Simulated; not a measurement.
**Conduction electrons in Os (P6_3/mmc)**

```yaml
crystal:
  lattice:
    - [2.73901, 0.00000, 0.00000]
    - [-1.36951, 2.37205, 0.00000]
    - [0.00000, 0.00000, 4.31624]
  atoms:
    - { symbol: Os, position: [0.33333, 0.66667, 0.25000] }
    - { symbol: Os, position: [0.66667, 0.33333, 0.75000] }
```

Computed, not measured; unless marked otherwise by r²SCAN, all-electron LAPW, scalar-relativistic. k mesh 14×14×8, fine mesh 24×24×12, Fermi-Dirac smearing of 0.100 eV, basis error target 1 meV/atom. The cell was relaxed by PAW under this functional.

Levels and slopes are solved on a 24×24×12 mesh, and each state is taken as quadratic over its cell.

(1) What is the density of states at the Fermi level, and which bare Sommerfeld coefficient follows?

(2) What Drude plasma energy and σ/τ do the band velocities give?

(3) Which bands cross the Fermi level, and what do they carry?

(4) Map the plane k₃ = 0 of the mesh: how many bands lie under the Fermi level at each point, counted from the least on the plane?

(5) On PAW files the program sums the optical response inside the mesh cells, interband lines and its own Drude term. Where does ε₁ rise through zero (a sharp plasmon if ε₂ is small there), and how much light is reflected?

(6) What does PAW give for the same cell?

## Answers

(1) N(E_F) = 0.574 states/eV/atom (both spins), so γ = (π²/3) k_B² N(E_F) = 1.35 mJ/(mol-atom K²) without electron-phonon or spin-fluctuation enhancement.

(2) (ħω_p,α)² = (e²/ε₀VN_k) Σ_nkσ (∂E/∂k_α)² δ(E − E_F) gives ħω_p = (8.19, 8.19, 9.76) eV along x, y, z, and σ/τ = ε₀ω_p² = 13.7×10²⁰ Ω⁻¹m⁻¹s⁻¹ along x. Weighted by the density of states, the mean Fermi speed is 0.83×10⁶ m/s; the surface has an area of 27.7 Å⁻² for each spin direction.

(3) 

| band | filled part | N (states/eV/cell) | speed (10⁶ m/s) | 5th to 95th percentile | area (Å⁻²) | filling |
| --- | --- | --- | --- | --- | --- | --- |
| 1 | 0.99 | 0.0408 | 1.05 | 0.88 to 1.33 | 1.25 | nearly full |
| 2 | 0.65 | 0.519 | 0.809 | 0.54 to 1.02 | 12.2 | partly filled |
| 3 | 0.21 | 0.324 | 0.848 | 0.66 to 1.12 | 8 | partly filled |
| 4 | 0.15 | 0.264 | 0.817 | 0.69 to 1.06 | 6.28 | partly filled |

(4) k₁ runs to the right and k₂ upwards, each from −½ to ½ with 0 in the middle (the axes needn't be at right angles):
```
000000000000000000000000
000000111000000000000000
000000111100000000000000
000000222220000000000000
000002222222200000000000
001122333333322110000000
001122333333332211000000
001122333333333221100000
000122333333333322100000
000022333333333332200000
000002333333333333200000
000002333333333333320000
000000233333333333320000
000000223333333333322000
000000122333333333322100
000000112233333333322110
000000011223333333322110
000000001122333333322110
000000000000222222220000
000000000000002222200000
000000000000000111100000
000000000000000011100000
000000000000000000000000
000000000000000000000000
```

(5) 

| Item | Value |
| --- | --- |
| Fine mesh | 24, 24, 12 |
| Window top | 30 eV |
| Line width | 0.1 eV |
| Drude damping | 0.03 eV |
| ε₁ rises through zero at x | 1.5, 10.04, 10.91, 13.47, 13.88 eV |
| ε₂ there x | 6.59, 3.2, 3.72, 2.49, 2.5 |
| ε₁ rises through zero at z | 2.1, 10.37, 14.03 eV |
| ε₂ there z | 12.53, 3.48, 2.58 |
| Plasma energy (x, y, z) | 8.086, 8.086, 9.587 eV |
| Reflectivity at 1 eV, x-polarised | 0.9122 |
| Reflectivity at 2 eV, x-polarised | 0.4476 |
| Reflectivity at 3 eV, x-polarised | 0.6801 |

The plasma energy here is the program's own sum at the run's smearing; it differs from the value above by up to 2 %, through mesh and smearing.

(6) N(E_F) = 0.574 states/eV/atom and ħω_p,x = 8.19 eV.

Keep in mind: no spin-orbit coupling on heavy atoms; these sums move with the mesh, by several per cent and more for small sheets; frozen-core PAW files fitted under PBE, their cores solved anew for the functional of the run.

Of two timed runs behind this (r2SCAN band structure; inputs of 2 atoms), the shorter took 4.1 min of wall time and the longer 7.1 min, on one thread of Intel Xeon 6975P-C (Granite Rapids). Launch command: `dft run input.yaml --threads 1 --pin off --max-ram 3072MiB --backend cpu --events-out ev --progress --plain --runs-dir out`. The hosts were shared with other jobs. The program was a development build.
